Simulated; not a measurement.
Crystal: SnPt.

```
Pt Sn
1.0
     4.10140    0.00000    0.00000
    -2.05070    3.55192    0.00000
     0.00000    0.00000    5.44050
Pt Sn
2 2
Cartesian
  0.0000 0.0000 2.7203
  0.0000 0.0000 0.0000
  2.0507 1.1840 4.0804
  0.0000 2.3679 1.3601
```

Below is the output of the program for this cell. Logs are shortened: lines on timing, memory, paths and dates and some standing lists are left out, and cuts for length are marked.

```text
Warning: RAYON_NUM_THREADS=2 ignored (pool sized by the plan → 2); use --threads N
Engine: dft, aarch64-unknown-linux-gnu
Pseudopotentials: kind: paw
Pseudopotential: Pt, paw, valence charge 18, recommended cutoff 420 eV (normal), Pt.paw
Pseudopotential: Sn, paw, valence charge 14, recommended cutoff 420 eV (normal), Sn.paw
Functional definition: PBEsol
  exchange = pbesol_x
  correlation = pbesol_c
Crystal: 4 atoms, lattice volume = 79.256 Å³
Basis set: ecut = 420 eV, 1555 PW (Γ), exchange–correlation on 60×60×80 points (8 copies of the dense FFT grid, shifted against one another)
Bands: 39, of which v1, the nominal top of the filled ones, is band 32 counted from 1 (31 counted from 0)
Symmetry: 24 space group operations
Space group: P63/mmc (ITA 194), of the structure as read, at distance tolerance 4.3e-5 Å
k-points: 30 of 320
Non-local potential: Pt, projectors of the file, l = 0: 3, l = 1: 2, l = 2: 2, l = 3: 1
Non-local potential: Sn, projectors of the file, l = 0: 2, l = 1: 2, l = 2: 2, l = 3: 2
PAW form: soft (Blöchl's): semilocal exchange-correlation on the pseudo side does not see the compensation charge
PAW frozen core: Pt, regenerated for the run's functional, and the local potential with it (the file was generated under x = pbe(κ = 0.804, μ = 0.2195149727645171), c = pbe(β = 0.06672455060314922))
PAW frozen core: Sn, regenerated for the run's functional, and the local potential with it (the file was generated under x = pbe(κ = 0.804, μ = 0.2195149727645171), c = pbe(β = 0.06672455060314922))
PAW one-centre angular grid: Pt, 590 points (default); XC on 64 Gauss nodes
PAW one-centre angular grid: Sn, 590 points (default); XC on 64 Gauss nodes
Initial density: superposition of atomic densities (neutral atoms: chi_scale 0, normalization atom), corrected by the library's trained network
Initial wavefunctions: pseudopotential atomic-orbital guess
[... 78 lines left out ...]
  Σ components = -36669.553831   (vs F -36669.553831, Δ=0.00e0)
--- Forces (eV/Å), atoms counted from 1 ---
  atom   1  Pt     0.00000000     0.00000000     0.00000000
  atom   2  Pt     0.00000000     0.00000000     0.00000000
  atom   3  Sn     0.00000000    -0.00000000     0.00000000
  atom   4  Sn     0.00000000     0.00000000     0.00000000
  max |Σ_I F_I| component: 1.05e-30 eV/Å
--- Stress (GPa, compression-positive) ---
        1.986408       0.000000       0.000000
        0.000000       1.986408      -0.000000
        0.000000      -0.000000       1.968856
  P = ⅓ Tr σ = 1.9806 GPa (19.806 kbar)
--- Band table (eV; the first three rows and the last of 30) ---
  k-point 0: bands = ["-82.3688", "-82.3531", "-36.8229", "-36.5511", "-36.5511", "-36.5195", "-36.5195", "-36.4983", "-5.1428", "-5.1428", "-5.0890", "-5.0890", "-5.0818", "-5.0694", "-5.0694", "-5.0628", "-5.0414", "-5.0414", "4.8661", "9.9018", "10.1223", "10.5646", "10.9262", "10.9262", "12.1288", "12.1288", "13.0924", "13.0924", "14.4278", "14.4278", "17.6542", "18.1227", "18.1227", "20.1077", "21.1930", "21.6915", "21.6915", "22.2522", "23.0468"]
  k-point 1: bands = ["-82.3673", "-82.3546", "-36.7924", "-36.5481", "-36.5481", "-36.5298", "-36.5226", "-36.5226", "-5.1355", "-5.1355", "-5.0907", "-5.0907", "-5.0796", "-5.0689", "-5.0689", "-5.0643", "-5.0476", "-5.0476", "5.1043", "8.3321", "10.8625", "11.1022", "11.1022", "11.6538", "12.2656", "12.2656", "12.8646", "12.8646", "14.0011", "14.0011", "17.0256", "18.7132", "18.7132", "20.0261", "20.6958", "21.5351", "21.5351", "22.7723", "23.1440"]
  k-point 2: bands = ["-82.3634", "-82.3585", "-36.7121", "-36.6118", "-36.5402", "-36.5402", "-36.5305", "-36.5305", "-5.1174", "-5.1174", "-5.0992", "-5.0992", "-5.0743", "-5.0684", "-5.0669", "-5.0669", "-5.0599", "-5.0599", "5.7977", "6.8957", "11.5953", "11.5953", "11.6479", "12.2739", "12.2739", "12.3379", "12.6582", "12.6582", "13.2649", "13.2649", "16.8334", "18.2208", "19.8906", "19.8906", "20.9541", "20.9541", "21.8728", "23.1449", "23.4220"]
  k-point 29: bands = ["-82.3634", "-82.3585", "-36.7117", "-36.6116", "-36.5423", "-36.5416", "-36.5324", "-36.5318", "-5.1207", "-5.1108", "-5.1107", "-5.0818", "-5.0746", "-5.0675", "-5.0596", "-5.0578", "-5.0373", "-5.0368", "8.1442", "8.1861", "10.3753", "10.9851", "11.2254", "11.8549", "12.2658", "12.4710", "12.7215", "13.1118", "13.1737", "13.3487", "14.4392", "14.8266", "15.3684", "16.1006", "21.6262", "21.9933", "23.3391", "23.5832", "24.6543"]
--- Relaxed structure (3 steps of the walk, 2 accepted, 1 SCFs on fresh bases) ---
  F+E_penalty+E_count = -36669.55383148 eV   max|allowed force component| = 9.252e-18 eV/Å   (the final SCF, on the basis selected at the relaxed cell)
  cell:  # Å, volume = 79.0893 Å³
    - [4.103806286007993, 0.0, 0.0]
    - [-2.0519031430039965, 3.554000495893189, -1.768402245626848e-19]
    - [0.0, -2.7086763358872667e-19, 5.422669513305776]
  atoms:
    - { symbol: Pt, position: [-6.018531076210112e-36, -1.2037062152420224e-35, 0.5] }
    - { symbol: Pt, position: [-4.377318990506354e-36, -8.754637981012708e-36, -1.1523395284230042e-38] }
    - { symbol: Sn, position: [0.6666666666666666, 0.3333333333333333, 0.7499999999999999] }
    - { symbol: Sn, position: [0.3333333333333333, 0.6666666666666666, 0.25] }
```

Problem. Write the input and the command behind it.

Solution. Relaxation of cell and atoms with PBEsol, no spin polarisation. The files as run (others can give the same):

input.yaml
```yaml
crystal:
  lattice:
    - [4.1014, 0.0, 0.0]
    - [-2.0507, 3.5519165911, 0.0]
    - [0.0, 0.0, 5.4405]
  atoms:
    - { symbol: Pt, position: [0.0, 0.0, 0.5] }
    - { symbol: Pt, position: [0.0, 0.0, 0.0] }
    - { symbol: Sn, position: [0.6666666667, 0.3333333333, 0.75] }
    - { symbol: Sn, position: [0.3333333333, 0.6666666667, 0.25] }
hamiltonian:
  xc: pbesol
  pseudopotentials: { kind: paw }
kpoints:
  mp_grid: { grid: [8, 8, 5] }
scf:
  occupations: { method: fermi_dirac, width: 0.05 }
output:
  forces: true
  stress: true
  eigenvalues: true
relax:
  f_tol: 0.01
  max_steps: 40
  cell: { stress_tol: 0.05, p_target: 2.0 }
```

Potentials or basis: built-in PAW.
Launch:
```bash
$ dft run input.yaml --threads 2 --pin off --max-ram 5632MiB --backend cpu --events-out ev --progress --plain --runs-dir out
```

Caveat: the plane-wave basis is chosen anew once the cell has moved, so the energies of steps on either side of that aren't comparable; the PAW data sets come from PBE, with cores solved anew for the run's functional, which leaves a small shift of forces and pressure.

Time and hardware: the PBEsol cell relaxation behind this (4 atoms in its input) needed 11 s of wall time on 2 threads of Arm Neoverse V2, with a peak memory of 0.41 GiB. The host was shared, so the time is rough. The program was a development build.
